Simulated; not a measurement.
## VCrC2: convergence with k mesh

Input of the first run (k mesh 3 × 3 × 3); the others differ in this setting and in those tied to it:

input.yaml

```yaml
crystal:
  lattice:
    - [1.4606320425, 0.8432963029, 4.7393853233]
    - [-1.4606320425, 0.8432963029, 4.7393853233]
    - [0.0, -1.6865926058, 4.7393853233]
  atoms:
    - { symbol: Cr, position: [0.489586, 0.503386, 0.50742], spin: 3.0 }
    - { symbol: V, position: [-0.018692, 0.022409, 0.000589], spin: 2.0 }
    - { symbol: C, position: [0.24504, 0.263197, 0.23669] }
    - { symbol: C, position: [0.742822, 0.752602, 0.761577] }
hamiltonian:
  xc: lda
  pseudopotentials: { kind: paw }
magnetization:
  spin_polarized: true
kpoints:
  mp_grid: { grid: [3, 3, 3] }
scf:
  occupations: { method: cold, width: 0.1 }
output:
  forces: true
  stress: true
  eigenvalues: true
```

Potentials or basis: built-in PAW.

Run with:

```console
$ dft run input.yaml --threads 2 --pin off --max-ram 5632MiB --backend cpu --events-out ev --progress --plain --runs-dir out
```

The cell isn't the ideal one: atoms moved at random, drawn with an rms of 0.05 Å.

The cell comes from a database or a generator and needn't be the stable form of this composition.

Hardware: 2 threads of Arm Neoverse V1, with other jobs on the host.

The values tried are 3 × 3 × 3, 4 × 4 × 4, 5 × 5 × 5, 6 × 6 × 6, 8 × 8 × 8, 10 × 10 × 10, 12 × 12 × 12, 15 × 15 × 15, 17 × 17 × 17, loosest first. From which on does the pressure stay within 0.1 GPa of the tightest run that finished?

From 10 × 10 × 10 on.

```
      k mesh  energy less the tightest run, at zero smearing (meV/atom)  pressure (GPa)  largest force (eV/Å)  absolute moment (μB)  SCF cycles  CPU time (s)  peak memory (GiB)
   3 × 3 × 3                                                      31.15          -14.48                 0.410                  1.51          16           6.4               0.32
   4 × 4 × 4                                                      13.48          -17.70                 0.538                  0.54          26            18               0.37
   5 × 5 × 5                                                      -8.30          -18.41                 0.544                  0.43          20            28               0.42
   6 × 6 × 6                                                      -0.87          -17.82                 0.528                  0.71          19            44               0.49
   8 × 8 × 8                                                      -2.76          -18.56                 0.588                  0.00          20           110               0.68
10 × 10 × 10                                                       0.87          -18.36                 0.555                  0.27          37           500                  1
12 × 12 × 12                                                      -0.02          -18.37                 0.553                  0.28          25           460                1.5
15 × 15 × 15                                                       0.00          -18.44                 0.555                  0.13          26           950                2.6
17 × 17 × 17                                      timed out after 520 s               -                     -                     -           -             -                  -
```

Against the tightest run, the energy stays within 1 meV/atom from 10 × 10 × 10 on; the largest force stays within 0.005 eV/Å from 10 × 10 × 10 on. Not settled before the last step: the absolute moment (to 0.02 μB). Meshes of other sizes hit other points, so gaps and Fermi surfaces needn't settle smoothly. The tightest run that finished is the yardstick and may itself not be fully converged.

Caveat, for the tightest run too: the pressure holds a Pulay correction of +0.4 GPa for the finite cutoff; the PAW data sets come from PBE, with cores solved anew for the run's functional, which leaves a small shift of forces and pressure; the starting moments weren't kept.
